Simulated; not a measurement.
## CuF2 (P2_1/c)

Level of theory: PBE+U, U = 6.0 eV, J = 0.9 eV (Liechtenstein form) on Cu d, fully localised double counting, collinear spin, scalar-relativistic, 420 eV, PAW set soft_2, 7×4×4 mesh, Gaussian smearing of 0.05 eV; plane-wave PAW code unnamed.

```
Cu F
1.0
     3.30900    0.00000    0.00000
     0.00000    4.56900    0.00000
    -2.77045    0.00000    4.59082
Cu F
2 4
Direct
  0.00000 0.00000 0.00000
  0.00000 0.50000 0.50000
  0.25580 0.29680 0.29510
  0.74420 0.79680 0.20490
  0.74420 0.70320 0.70490
  0.25580 0.20320 0.79510
```

The structure is that of a cell as deposited in COD, unrelaxed.

Cell and atoms stay fixed. Atoms count from 1 in the text and from 0 in parts of the program's output.

Two runs on this cell converged from different starts. The ends of their outputs, energies left out (λ are the eigenvalues of a shell's occupation matrix):

Run A:

```
Magnetization: 0.0000 μB (33.0000 up, 33.0000 down)
Absolute magnetization: 1.8470 μB (∫|ρ↑−ρ↓|, with the PAW one-centre terms)
Per-site moments (μB) at R_I (Å): [(0.76656, 0.79079), (-0.76656, 0.79079), (0.00232, 0.79079), (-0.00232, 0.79079), (0.00232, 0.79079), (-0.00232, 0.79079)]
--- Magnetisation constraints (ε_frz = 1.0e-4 eV) ---
  site  kind      target   achieved (μB)  |Δ|max (μB)  g (eV/μB)  λ_eff  esc  ok  flags
  0     per_site  +0.7900  +0.7666        2.34e-2       0.00e0    0.000  0    —   released
  1     per_site  -0.7900  -0.7666        2.34e-2      +0.00e0    0.000  0    —   released
Fermi energy:    5.892841 eV
--- Forces (eV/Å), atoms counted from 1 ---
  atom   1  Cu     0.00000000     0.00000000     0.00000000
  atom   2  Cu     0.00000000     0.00000000     0.00000000
  atom   3  F      0.05705997     0.02675524     0.02155388
  atom   4  F     -0.05706107     0.02675204    -0.02155083
  atom   5  F     -0.05705997    -0.02675524    -0.02155388
  atom   6  F      0.05706107    -0.02675204     0.02155083
--- Stress (GPa, compression-positive) ---
        5.012946       0.000078      -0.157782
        0.000077       4.546233       0.000078
       -0.157640       0.000078       4.568659
  P = ⅓ Tr σ = 4.7093 GPa (47.093 kbar)
--- Löwdin populations: 6 sites ---
  site symbol       q [e]    m [muB]
     0     Cu     17.6219     0.7412
     1     Cu     17.6219    -0.7412
     2      F      7.6219     0.0027
     3      F      7.6219    -0.0027
     4      F      7.6219     0.0027
     5      F      7.6219    -0.0027
--- Occupation matrices: 2 shells (run DFT+U table (all-electron-ortho-atomic); ε = 7.68e-3) ---
  Cu0 d_3D up     Tr n = 4.9691  λ = 0.990 0.991 0.996 0.996 0.997
  Cu0 d_3D dn     Tr n = 4.2186  λ = 0.237 0.990 0.996 0.997 0.998
  Cu1 d_3D up     Tr n = 4.2186  λ = 0.237 0.990 0.996 0.997 0.998
  Cu1 d_3D dn     Tr n = 4.9691  λ = 0.990 0.991 0.996 0.996 0.997
```

Run B:

```
Magnetization: 2.0000 μB (34.0000 up, 32.0000 down)
Absolute magnetization: 2.0531 μB (∫|ρ↑−ρ↓|, with the PAW one-centre terms)
Per-site moments (μB) at R_I (Å): [(0.78763, 0.79079), (0.78763, 0.79079), (0.09352, 0.79079), (0.09352, 0.79079), (0.09352, 0.79079), (0.09352, 0.79079)]
--- Magnetisation constraints (ε_frz = 1.0e-4 eV) ---
  site  kind          target   achieved (μB)  |Δ|max (μB)  g (eV/μB)  λ_eff  esc  ok  flags
  cell  total_moment  +1.0000  +2.0000        1.00e0       +0.00e0    0.000  0    —   released
Fermi energy:    5.758326 eV
--- Forces (eV/Å), atoms counted from 1 ---
  atom   1  Cu     0.00000000     0.00000000     0.00000000
  atom   2  Cu     0.00000000     0.00000000     0.00000000
  atom   3  F      0.11790919     0.04416528     0.04048829
  atom   4  F     -0.11790919     0.04416528    -0.04048829
  atom   5  F     -0.11790919    -0.04416528    -0.04048829
  atom   6  F      0.11790919    -0.04416528     0.04048829
--- Stress (GPa, compression-positive) ---
        5.292946       0.000000      -0.202085
        0.000000       4.814480       0.000000
       -0.202414       0.000000       4.758007
  P = ⅓ Tr σ = 4.9551 GPa (49.551 kbar)
--- Löwdin populations: 6 sites ---
  site symbol       q [e]    m [muB]
     0     Cu     17.6159     0.7592
     1     Cu     17.6159     0.7592
     2      F      7.6244     0.1155
     3      F      7.6244     0.1155
     4      F      7.6244     0.1155
     5      F      7.6244     0.1155
--- Occupation matrices: 2 shells (run DFT+U table (all-electron-ortho-atomic); ε = 1.22e-2) ---
  Cu0 d_3D up     Tr n = 4.9737  λ = 0.991 0.993 0.996 0.997 0.997
  Cu0 d_3D dn     Tr n = 4.2073  λ = 0.229 0.988 0.996 0.997 0.997
  Cu1 d_3D up     Tr n = 4.9737  λ = 0.991 0.993 0.996 0.997 0.997
  Cu1 d_3D dn     Tr n = 4.2073  λ = 0.229 0.988 0.996 0.997 0.997
```

Q: Which run lies higher in energy, by how much, and why?

A: Run B, by 7.5 meV/atom. Run B has a gap of 2.11 eV and a whole-number cell moment of 2 μB, as a collinear insulator must have; run A has a gap of 2.48 eV. Run B kept 4 symmetry operations, run A 2. They differ in magnetic order (signs of the magnetic ions' moments, up to an overall flip, +− in run A, ++ in run B). The Hubbard term of the energy is 1.17 eV per cell in run A and 1.14 eV in run B. The two differ by 0.03 eV, within U times the program's tolerance on the occupations (0.01), so the energy difference isn't parted into terms.

In the lower state the fixed cell carries a pressure of 4.7 GPa (the cell is smaller than this level of theory would relax to); relaxing would change energies and could change the order of close states.

Run B started from: total moment held at first, then free, 1.00 μB per cell, moments Cu1 0.50; Cu2 0.50 μB. Run A started from: antiferromagnetic site moments held at Cu1 0.79; Cu2 -0.79 μB at first, then free, moments Cu1 0.79; Cu2 -0.79 μB, occupations held for 8 iterations. At this level the cell was started in 17 ways. Run A holds the lowest state found for this cell, which doesn't make it the ground state. U is one value of a scan, not fitted to this compound, so the states needn't resemble the real material's. Gaps are Kohn–Sham gaps over the k-mesh alone and may be smaller between its points.

Timing: 17 timed runs behind this (inputs of 6 atoms) took 2.8 s to 4 min of wall time each (median 9.9 s), on 4 threads of Arm Neoverse V2. Launch command: `dft run input.yaml --threads 4 --pin off --max-ram 6144MiB --backend cpu --events-out ev --progress --plain --runs-dir out`. The hosts were shared with other jobs. The program was a development build.
